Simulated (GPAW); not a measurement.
# NbTe2: single point with RPBE+U

NbTe2:

```
CELL_PARAMETERS angstrom
3.72046 0.00000 0.00000
-1.86023 3.22202 0.00000
0.00000 0.00000 7.14827
ATOMIC_POSITIONS crystal
Te 0.33333 0.66667 0.25437
Te 0.66667 0.33333 0.74563
Nb 0.00000 0.00000 0.00000
```

Measurements of this composition are mostly on another form, of space group No. 12.

```
Program             : GPAW 26.7.0
Task                : single point
Functional          : RPBE
Potentials or basis : the program's PAW data sets (release 1.2.1) made for this functional
Cutoff              : 450 eV
Basis               : pw
k mesh              : 7 × 7 × 3
Occupations         : fermi-dirac, width 0.05 eV
Spin                : no spin polarisation
Hubbard terms       : Nb d U = 7 eV
```

```
Pressure               : 7.1 GPa
Largest force          : 0.516 eV/Å
Band gap on the k mesh : none (metal or under the smearing width)
```

Forces on the atoms (eV/Å):
```
Te   0.000  0.000  0.516
Te   0.000  0.000 -0.516
Nb   0.000  0.000  0.000
```

Stress tensor (GPa, compression positive):
```
7.90 0.00 0.00
0.00 7.90 0.00
0.00 0.00 5.61
```

Levels at points of the mesh, in eV from the Fermi level:
| k point | band 9 | band 10 | band 11 | band 12 | band 13 | band 14 | band 15 | band 16 | band 17 | band 18 |
| --- | --- | --- | --- | --- | --- | --- | --- | --- | --- | --- |
| (0.00, 0.00, 0.00) | -2.44 | -0.98 | -0.61 | -0.61 | 0.66 | 0.66 | 1.27 | 4.03 | 4.03 | 4.94 |

It took 32 s on 1 thread of Arm Neoverse V1 (shared host), peak memory 0.16 GiB.

Caveat: the cutoff is short for stress and forces, so pressures can be off by a GPa or more; this functional lacks dispersion, which binds the layers, so the pressure and a relaxed spacing across them are unreliable; U without spin polarisation on a metal has little footing; the U is typed as a test and isn't derived for this compound. The run has no spin-orbit coupling, so splittings on Te are missing.
